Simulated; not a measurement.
# GdPd3 (Pm-3m): band structure with r2SCAN

Aim: the band structure of GdPd3 with r2SCAN.

Program: an electronic-structure code. These are calculated values, not measurements. Logs are shortened: lines on timing, memory, paths and dates and some standing lists are left out, and cuts for length are marked.

## (1) Starting point

Symmetry: Pm-3m, No. 221, cubic system. The conventional cell has a = 4.080 Å, b = 4.080 Å, c = 4.080 Å, α = 90.00°, β = 90.00°, γ = 90.00°. Around Gd (site symmetry m-3m) lie 12 Pd at 2.88 Å. Pd (site symmetry 4/mmm) is surrounded by 4 Gd at 2.88 Å and 8 Pd at 2.88 Å.

## (2) Band structure, r2SCAN, non-collinear spin, ferromagnetic start, spin-orbit coupling

input.yaml reads:

```yaml
crystal:
  lattice:
    - [4.08, 0.0, 0.0]
    - [0.0, 4.08, 0.0]
    - [0.0, 0.0, 4.08]
  atoms:
    - { symbol: Gd, position: [0.0, 0.0, 0.0], spin: 6.999, spin_axis: [4.041, 4.041, 4.041] }
    - { symbol: Pd, position: [0.5, 0.5, 0.0] }
    - { symbol: Pd, position: [0.5, 0.0, 0.5] }
    - { symbol: Pd, position: [0.0, 0.5, 0.5] }
hamiltonian:
  xc: r2scan
  pseudopotentials: { kind: paw_fr }
magnetization:
  noncollinear: true
  spin_orbit: true
kpoints:
  mp_grid: { grid: [5, 5, 5] }
  band_path:
    path:
      - [[0.0, 0.0, 0.0], [0.0, 0.5, 0.0], [0.5, 0.5, 0.0], [0.0, 0.0, 0.0], [0.5, 0.5, 0.5], [0.0, 0.5, 0.0]]
      - [[0.5, 0.5, 0.0], [0.5, 0.5, 0.5]]
    npoints: 14
scf:
  occupations: { method: fermi_dirac, width: 0.05 }
  n_extra_bands: 10
output:
  forces: true
  stress: true
  eigenvalues: true
  fatbands: true
```

Potentials or basis: built-in PAW.

Run with:

```console
$ dft run input.yaml --threads 2 --pin off --max-ram 5632MiB --backend cpu --events-out ev --progress --plain --runs-dir out
```

Output:

```text
Warning: RAYON_NUM_THREADS=2 ignored (pool sized by the plan → 2); use --threads N
Gd: projections on atomic orbitals take those of the free atom [Kr 4d10] 4f7 5s2 5p6 5d1 6s2, of charge +0.00 (hamiltonian.pseudopotentials.projection_atoms); the dataset's partial waves leave at most 3.2e-4 of an orbital's norm unspanned inside its sphere
scf.n_extra_bands = 10 over 72 filled bands (N_el = 72.0): the run solves 82 bands
Engine: dft, x86_64-unknown-linux-gnu
Pseudopotentials: kind: paw_fr
Pseudopotential: Gd, paw_fr, valence charge 18, recommended cutoff 500 eV (meta_gga), Gd.paw#standard-fr
Pseudopotential: Pd, paw_fr, valence charge 18, recommended cutoff 500 eV (meta_gga), Pd.paw#standard-fr
Functional definition: r2SCAN
  parameter k0 = 0.174
  parameter k1 = 0.065
  parameter a1 = 4.9479
  exchange = r2scan_x(k0 = k0, k1 = k1, a1 = a1)
  correlation = r2scan_c
Crystal: 4 atoms, lattice volume = 67.917 Å³
Basis set: ecut = 500 eV, 1743 PW (Γ), exchange–correlation on 120×120×120 points (64 copies of the dense FFT grid, shifted against one another)
Bands: 82, of which v1, the nominal top of the filled ones, is band 72 counted from 1 (71 counted from 0)
Symmetry: 6 space group operations + 6 with time reversal
Magnetic group: BNS 166.101 (UNI 1331), of the structure as read, at distance tolerance 4.1e-5 Å
k-points: 19 of 125 (time reversal used)
Projection manifold: j_resolved (fully-relativistic pseudo-atomic orbitals)
Non-local potential: Gd, projectors of the file, l = 0: 3, l = 1: 4, l = 2: 4, l = 3: 6
Non-local potential: Pd, projectors of the file, l = 0: 2, l = 1: 4, l = 2: 4, l = 3: 2
PAW form: soft (Blöchl's): semilocal exchange-correlation on the pseudo side does not see the compensation charge
PAW frozen core: Gd, regenerated for the run's functional (the file was generated under x = pbe(κ = 0.804, μ = 0.2195149727645171), c = pbe(β = 0.06672455060314922))
PAW frozen core: Pd, regenerated for the run's functional (the file was generated under x = pbe(κ = 0.804, μ = 0.2195149727645171), c = pbe(β = 0.06672455060314922))
PAW one-centre angular grid: Gd, 2702 points (default); XC on 224 Gauss nodes
PAW one-centre angular grid: Pd, 590 points (default); XC on 224 Gauss nodes
Initial density: superposition of atomic densities (chi_scale 0.1, normalization cell, long waves kept (reshape's long-wave potential 0.00 eV rms))
Starting moments: Σ|m| = 6.999 μB on 1 of 4 sites
Initial wavefunctions: pseudopotential atomic-orbital guess
Functional: x = r2scan, c = r2scan; τ floored in thin density (d = 2e-4 eV/Å³)
SCF iter   1: F=—  HF=-30293.588072 eV  |F-HF|=—  |Δ(HF+E_count)|=         —  Δρ=8.60e-1  dr2=7.61e2  dr2_τ=2.90e0  dr2_m=2.39e1  ethr=3.10e-3  |M|=1.04e0 ∫|m|=1.42e0 μB  |m|>n=0.0e0 m-floor=0.0e0 τ_xc=1.5e-15  β_m=1.00  ⟨swp⟩=6.1  Hψ=7045  notcnv=0
preconditioner: auto → Kerker (q_TF=auto, 2.755 Å⁻¹)  [metal: Δε(μ)=0.040 eV  Ē_g=6.795 eV  σ=0.050 eV  W_gap=0.20  n_scr=26 (ndim 8)  ℏωp=30.6 eV  f_vac=0.000  D(μ)=4.74/eV (n_scr^D=56)]
spin=Noncollinear: Kerker preconditioning applied to the charge; magnetization (m_x, m_y, m_z) channels mix plain (no charge-response kernel on spin).
SCF iter   2: F=—  HF=-30375.437340 eV  |F-HF|=—  |Δ(HF+E_count)|=    8.18e1  Δρ=9.61e-1  dr2=6.25e2  dr2_τ=5.77e1  dr2_m=3.12e-1  ethr=3.10e-3  |M|=4.53e-1 ∫|m|=4.82e-1 μB  |m|>n=0.0e0 m-floor=0.0e0 τ_xc=2.7e-3  β_m=1.00  ⟨swp⟩=10.5  Hψ=6070  notcnv=0  defer=58  κ⁻¹=1.0e0(r=1)
[... 72 lines left out ...]
SCF iter  71: F=—  HF=-30261.762953 eV  |F-HF|=—  |Δ(HF+E_count)|=   3.35e-5  Δρ=8.40e-6  dr2=1.78e-8  dr2_τ=5.08e-10  dr2_m=3.99e-9  ethr=5.57e-11  |M|=9.97e-1 ∫|m|=1.44e0 μB  |m|>n=0.0e0 m-floor=0.0e0 τ_xc=5.1e-3  β_m=1.20  ⟨swp⟩=8.3  Hψ=7224  notcnv=0  κ⁻¹=2.8e-4(r=8)
SCF iter  72: F=—  HF=-30261.762956 eV  |F-HF|=—  |Δ(HF+E_count)|=   3.46e-6  Δρ=4.68e-6  dr2=5.25e-9  dr2_τ=1.54e-10  dr2_m=6.94e-10  ethr=2.47e-11  |M|=9.97e-1 ∫|m|=1.44e0 μB  |m|>n=0.0e0 m-floor=0.0e0 τ_xc=5.1e-3  β_m=1.20  ⟨swp⟩=7.0  Hψ=6527  notcnv=0  κ⁻¹=5.6e-4(r=8)
SCF iter  73: F=-30261.762957 eV  HF=-30261.762957 eV  |F-HF|=5.60e-8  |Δ(HF+E_count)|=   5.26e-7  Δρ=1.56e-6  dr2=9.48e-10  dr2_τ=3.76e-11  dr2_m=4.08e-10  ethr=7.29e-12  |M|=9.97e-1 ∫|m|=1.44e0 μB  |m|>n=0.0e0 m-floor=0.0e0 τ_xc=5.1e-3  ⟨swp⟩=5.1  Hψ=5234  notcnv=0
at 6 of the mixer's solves, the last at iteration 52, it left a direction of its history that read negative out of its fit and stepped the other way along it
SCF 1 converged in 73 iterations: F = -30261.762957 eV  dr2 = 9.48e-10
NSCF: frozen V_eff on 86 k-points
SCF converged after 73 iterations
Stability not checked: this state was not tested for a lower state beside it, because the mixer in use, unlike msr1, does not test its closes by its own steps (another_mixer; see scf.mixing.algorithm and scf.lower_state_search)
Magnetization: |M| = 0.9974 μB,  M = (+0.5759, +0.5759, +0.5759) μB
Absolute magnetization: 3.0973 μB (∫|m|, with the PAW one-centre terms)
  site 0: m = (+0.5777, +0.5777, +0.5777) μB, |m| = 1.0006 μB  (R = 1.19 Å)
  site 1: m = (-0.0038, -0.0038, -0.0037) μB, |m| = 0.0066 μB  (R = 1.19 Å)
  site 2: m = (-0.0038, -0.0037, -0.0038) μB, |m| = 0.0066 μB  (R = 1.19 Å)
  site 3: m = (-0.0037, -0.0038, -0.0038) μB, |m| = 0.0066 μB  (R = 1.19 Å)
Free energy (F): -30261.762957 eV
Harris-Foulkes:  -30261.762957 eV  (|F-HF|=5.60e-8)
Internal energy: -30261.750543 eV  (E = F + TS)
E sigma→0 (E₀):  -30261.756750 eV
Entropy (-TS):   -0.012413 eV (-3.103 meV/atom)
Fermi energy:    18.722857 eV
--- Per-component energies (eV) ---
  E_band       = -417.218729
  E_kinetic    = 1961.208345
  E_local      = -7184.760499  (includes V_loc(G=0)·N_el)
  E_nonlocal   = 935.617585
  E_hartree    = 2964.973067
  E_xc         = -710.420541
  E_vxc        = -987.163692  (∫ρ·V_xc dr)
  E_paw        = -17741.759525  (= ΣΔE_a)
  E_vpaw       = -1139.594299  (= ΣTr[D̂ρ^β])
  E_aug_tail   = 0.000320  (compensation charges beyond the density's cutoff)
  E_vtau       = 67.526877  (kinetic-family band-sum trace: ∫τ·v_τ [+ j·A + Jᵃ·Aᵃ] dr)
  E_ewald      = -10485.591104
  E_core_change = -1.018191  (= ΣΔE_core)
  E_smearing   = -0.012413  (= −TS)
  E_closure    = -0.000000  (closes the sum)
  Σ components = -30261.762957   (vs F -30261.762957, Δ=0.00e0)
--- Forces (eV/Å), atoms counted from 1 ---
  atom   1  Gd    -0.00000000     0.00000000    -0.00000000
  atom   2  Pd     0.00000000     0.00000000     0.00000000
  atom   3  Pd     0.00000000    -0.00000000    -0.00000000
  atom   4  Pd     0.00000000    -0.00000000     0.00000000
  max |Σ_I F_I| component: 6.87e-19 eV/Å
--- Stress (GPa, compression-positive) ---
        2.760105      -0.000267      -0.000267
       -0.000267       2.760105      -0.000267
       -0.000267      -0.000267       2.760105
  P = ⅓ Tr σ = 2.7601 GPa (27.601 kbar)
--- Band table (eV; the first three rows and the last of 19) ---
  k-point 0: bands = ["-67.5493", "-67.5415", "-67.5180", "-67.5180", "-67.5102", "-67.5102", "-35.5255", "-35.5248", "-35.5226", "-35.5218", "-35.4336", "-35.4312", "-31.1918", "-31.1894", "-31.1839", "-31.1817", "-31.1483", "-31.1404", "-31.1394", "-31.1368", "-30.9749", "-30.9742", "-30.9707", "-30.9703", "-25.5073", "-24.9432", "-5.6383", "-5.5057", "-1.5512", "-1.4336", "-1.3084", "-1.2110", "12.4279", "12.4661", "13.6693", "13.6696", "13.6866", "13.6870", "14.1270", "14.1341", "14.1398", "14.1401", "14.1883", "14.1928", "14.1953", "14.2009", "15.2083", "15.2251", "15.4621", "15.5140", "16.1247", "16.1687", "16.1822", "16.1841", "16.1879", "16.1880", "16.1893", "16.4476", "16.4516", "17.6267", "17.6292", "17.6407", "17.6432", "18.1390", "18.1413", "18.5274", "18.5337", "18.6990", "18.6999", "18.7051", "18.7066", "19.5652", "19.5840", "19.7592", "20.0471", "20.1762", "20.1937", "20.2739", "22.7729", "22.7731", "22.8402", "22.8403"]
  k-point 1: bands = ["-67.5467", "-67.5389", "-67.5206", "-67.5180", "-67.5128", "-67.5102", "-35.5251", "-35.5224", "-35.5174", "-35.5147", "-35.4415", "-35.4391", "-31.1891", "-31.1844", "-31.1812", "-31.1765", "-31.1503", "-31.1419", "-31.1272", "-31.1252", "-30.9908", "-30.9879", "-30.9782", "-30.9752", "-25.5023", "-24.9382", "-5.6573", "-5.5251", "-1.5926", "-1.4687", "-1.3506", "-1.2430", "12.9513", "12.9905", "13.9518", "13.9821", "13.9858", "14.0022", "14.2992", "14.3233", "14.3748", "14.3786", "14.4397", "14.4498", "14.4679", "14.4730", "15.2176", "15.2276", "15.4733", "15.4828", "15.9755", "16.0112", "16.0630", "16.1469", "16.1944", "16.3468", "16.4215", "16.5588", "16.6098", "17.4116", "17.4294", "17.6204", "17.6421", "17.8710", "17.8907", "17.8959", "17.9037", "17.9993", "18.0314", "18.6543", "18.6549", "19.5758", "19.6307", "19.7686", "20.0053", "20.0916", "20.2576", "20.3122", "20.5719", "20.8042", "22.4351", "22.4839"]
  k-point 2: bands = ["-67.5406", "-67.5328", "-67.5267", "-67.5189", "-67.5180", "-67.5102", "-35.5250", "-35.5223", "-35.5000", "-35.4966", "-35.4598", "-35.4572", "-31.1871", "-31.1793", "-31.1709", "-31.1628", "-31.1578", "-31.1495", "-31.0929", "-31.0903", "-31.0309", "-31.0282", "-30.9855", "-30.9825", "-25.4943", "-24.9301", "-5.6883", "-5.5565", "-1.6715", "-1.5243", "-1.4194", "-1.2754", "14.1737", "14.2058", "14.4666", "14.5459", "14.5848", "14.6661", "14.7163", "14.7441", "14.7870", "14.8296", "15.0577", "15.1771", "15.2061", "15.2292", "15.2585", "15.4098", "15.4650", "15.5574", "15.6060", "15.6548", "15.9891", "16.0774", "16.1042", "16.3416", "16.4300", "16.4947", "16.5453", "16.8016", "16.9004", "17.0059", "17.0912", "17.1044", "17.1767", "17.2131", "17.3087", "17.7710", "17.8010", "17.9451", "17.9643", "18.6534", "18.6538", "19.7178", "19.7382", "19.9410", "20.1898", "20.3523", "20.3842", "20.4247", "21.4471", "21.4626"]
  k-point 18: bands = ["-67.5303", "-67.5273", "-67.5273", "-67.5226", "-67.5196", "-67.5196", "-35.5013", "-35.5003", "-35.4966", "-35.4960", "-35.4893", "-35.4864", "-31.2415", "-31.2387", "-31.1365", "-31.1343", "-31.1328", "-31.1296", "-31.1177", "-31.1156", "-30.9993", "-30.9978", "-30.9890", "-30.9861", "-25.4920", "-24.9272", "-5.7072", "-5.5757", "-1.6892", "-1.5693", "-1.4456", "-1.3550", "14.0337", "14.0517", "14.1607", "14.1661", "14.2149", "14.2195", "14.4703", "14.4936", "15.1557", "15.1911", "15.3651", "15.4741", "15.5545", "15.5702", "15.6264", "15.6875", "15.9379", "15.9725", "16.1057", "16.1872", "16.2176", "16.2545", "16.2764", "16.4150", "16.4295", "16.5828", "16.5938", "16.6549", "16.6757", "16.7311", "16.7942", "17.7062", "17.7222", "17.8283", "17.8448", "18.2912", "18.3251", "18.3412", "18.4615", "19.6101", "19.7039", "19.8367", "20.0940", "20.1597", "20.2584", "20.3914", "20.4312", "20.7437", "21.1493", "21.1981"]
```

It took 3 min on 2 threads of Intel Xeon 6975P-C (Granite Rapids), shared host; peak memory 1.1 GiB.

Results:

```yaml
Free_energy: -30261.7630 eV
Pressure: 2.8 GPa
Band_gap_on_the_k_mesh: none (metal or under the smearing width)
Net_moment: 1.00 μB per cell
Absolute_moment: 3.10 μB per cell
```

Levels at the corners of the path, in eV from the Fermi level:
| point | band 68 | band 69 | band 70 | band 71 | band 72 | band 73 | band 74 | band 75 |
| --- | --- | --- | --- | --- | --- | --- | --- | --- |
| Γ | -0.02 | -0.02 | -0.02 | -0.02 | 0.84 | 0.86 | 1.04 | 1.32 |
| X | -1.43 | -1.43 | -0.95 | -0.91 | -0.07 | -0.07 | 1.01 | 1.04 |
| M | -1.66 | -1.46 | -1.35 | -1.35 | -0.64 | -0.57 | 0.96 | 1.08 |
| Γ | -0.02 | -0.02 | -0.02 | -0.02 | 0.84 | 0.86 | 1.04 | 1.32 |
| R | -0.37 | -0.36 | 0.47 | 0.80 | 0.87 | 1.09 | 1.27 | 1.41 |
| X | -1.43 | -1.43 | -0.95 | -0.91 | -0.07 | -0.07 | 1.01 | 1.04 |
| M | -1.66 | -1.46 | -1.35 | -1.35 | -0.64 | -0.57 | 0.96 | 1.08 |
| R | -0.37 | -0.36 | 0.47 | 0.80 | 0.87 | 1.09 | 1.27 | 1.41 |

Moments on the atoms (μB; x, y, z):
```
Gd  0.56 0.56 0.56
Pd  0.00 0.00 0.00
Pd  0.00 0.00 0.00
Pd  0.00 0.00 0.00
```

Caveat: the magnetic or orbital state may not be the lowest; without U or exact exchange the f levels are misplaced, which can close gaps and shift moments and volumes; the PAW data sets come from PBE, with cores solved anew for the run's functional, which leaves a small shift of forces and pressure. The state reached can hang on the start; a lower one may exist.
